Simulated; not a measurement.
**GaAs under changes of volume**

One of the cells (19.367 Å³/atom); the others are scaled copies at fixed shape and fractional positions:

```
As Ga
1.0
    -2.47805    2.63170    1.48483
     2.47805   -2.63170    1.48483
     2.47805    2.63170   -1.48483
As Ga
1 1
Direct
  0.95242 0.95242 0.00000
  0.60206 0.10206 0.50000
```

Measurements of this composition are mostly on another form, of space group No. 216.

```yaml
Program: an electronic-structure code
Functional: PBE
Potentials_or_basis: built-in PAW
Cutoff: "420 eV (not typed: the program's choice for these potentials)"
k_mesh: 10 × 10 × 10
Occupations: fermi-dirac, width 0.05 eV
Spin: no spin polarisation
```

| volume (Å³/atom) | energy over the lowest point (meV/atom) | pressure (GPa) | largest force (eV/Å) |
| --- | --- | --- | --- |
| 18.205 | ? | ? | ? |
| 18.592 | 6.04 | 2.7 | 0.010 |
| 18.979 | 1.30 | 1.2 | 0.013 |
| 19.367 | 0.00 | -0.1 | 0.016 |
| 19.754 | 1.83 | -1.4 | 0.018 |
| 20.141 | 6.46 | -2.4 | 0.020 |
| 20.529 | 13.58 | -3.4 | 0.022 |

Task: What does the run at 18.205 Å³/atom give?

Result: Energy over the lowest point 14.58 meV/atom; pressure 4.4 GPa; largest force 0.006 eV/Å.

Worked out: A Birch-Murnaghan fit of order 3 (a polynomial in V^(-2/3)) to the other rows has its minimum at 19.33 Å³/atom with B0 = V·E''(V) = 65 GPa and B' = 4.5 at fixed shape and positions, which overstates the stiffness. It gives 14.66 meV/atom at 18.205 Å³/atom, against the run's 14.58, and -dE/dV = 4.4 GPa, against 4.4.

Energies are extrapolated to zero smearing.

Time and hardware: 7 timed runs behind this (PBE single point; inputs of 2 atoms) needed 4.3 to 5.3 s of wall time each (median 5 s), on 2 threads of Arm Neoverse V2. Launch command: `dft run input.yaml --threads 2 --pin off --max-ram 5120MiB --backend cpu --events-out ev --progress --plain --runs-dir out`. The hosts were shared with other jobs. The program was a development build.
